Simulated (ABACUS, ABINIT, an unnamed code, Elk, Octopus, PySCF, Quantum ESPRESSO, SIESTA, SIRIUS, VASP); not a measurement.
## BP: 12 runs at one level of theory

```
P B
1.0
     0.00000    2.26900    2.26900
     2.26900    0.00000    2.26900
     2.26900    2.26900    0.00000
P B
1 1
Direct
  0.75000 0.75000 0.75000
  0.00000 0.00000 0.00000
```

Alike in all runs: functional PBE; k mesh 10 × 10 × 10; occupations fermi-dirac, width 0.05 eV; no spin polarisation; no spin-orbit coupling. Pressure is positive in compression and, in plane waves, holds the error of the finite cutoff, which the unnamed code's Pulay term estimates and takes out.

| program and potentials | plane-wave cutoff (eV) | notes | band gap (eV) | pressure (GPa) |
| --- | --- | --- | --- | --- |
| VASP, PBE PAW files B, P, 520 eV | 520 | - | 1.24 | 0.90 |
| SIESTA, files PseudoDojo sr-pbe-0.4.1-standard, DZP (energy shift 0.002 Ry) | - | atomic basis | 1.29 | 4.44 |
| ABINIT, JTH PAW PBE v2.0 | 544 | - | 1.24 | 1.00 |
| PySCF, DZVP-MOLOPT-SR/GTH-PBE (potentials made for PBE) | - | atomic basis | 1.31 | - |
| SIRIUS, all-electron FP-LAPW, apw+lo standard | - | - | 1.25 | - |
| Quantum ESPRESSO, SSSP 1.3 efficiency PBE | 748 | - | 1.25 | 1.10 |
| ABACUS, PseudoDojo NC SR 0.4.1 PBE standard, plane waves | 1034 | - | 1.25 | 0.99 |
| unnamed code, unnamed-code PAW (earlier soft set) | 420 | Pulay term of +0.07 GPa included | 1.24 | 1.12 |
| Elk, all-electron APW+lo, large basis | - | - | 1.25 | - |
| unnamed code, all-electron LAPW, scalar-relativistic | - | - | 1.25 | 1.09 |
| Octopus, pseudodojo_pbe (PseudoDojo 0.5, PBE) | - | - | 1.25 | - |
| SIESTA, files PseudoDojo sr-pbe-0.4.1-standard, DZP (energy shift 0.003 Ry) | - | atomic basis | 1.28 | 4.41 |

The band gap spans 1.24 (VASP, PBE PAW files B, P, 520 eV) to 1.31 eV (PySCF, DZVP-MOLOPT-SR/GTH-PBE (potentials made for PBE)), with all-electron results at 1.25. The pressure spans 0.90 (VASP, PBE PAW files B, P, 520 eV) to 4.44 GPa (SIESTA, files PseudoDojo sr-pbe-0.4.1-standard, DZP (energy shift 0.002 Ry)), with all-electron results at 1.09. The gap is indirect and read on the mesh alone. Rows in atomic bases carry the error of their basis and grid, which can be large.

Differences between rows come from potentials, basis sets and numerical settings, since the functional is the same but for its coding. Runs on potential files found faulty are left out.

The plane-wave, real-space and all-electron runs agree on a gap of 1.24 to 1.25 eV, so the choice of potential hardly matters here. The three atomic-basis rows lie higher, at 1.28 to 1.31 eV, probably because a compact orbital set describes the empty states less well than the occupied bonding states. The same limitation likely explains the SIESTA pressures: ABACUS, with the same PseudoDojo set in plane waves, gives 0.99 GPa, which argues against the potentials as the source. The small change between the two energy shifts suggests that orbital range within this span isn't the main cause either.

The positive pressure in the converged runs means that PBE favours a slightly larger cell than this one, in line with its usual mild underbinding of covalent solids. The gap is well below the measured one, as expected of a semilocal functional, whose Kohn-Sham gap lacks the derivative discontinuity. Agreement between the codes therefore supports the PBE value, not its accuracy as a quasiparticle gap.

Time and hardware: PBE single point in ABINIT, 15 s on one thread. Time covers all that its run computed. The hosts were shared, and the unnamed code was a development build. Quantum ESPRESSO was version 7.5.
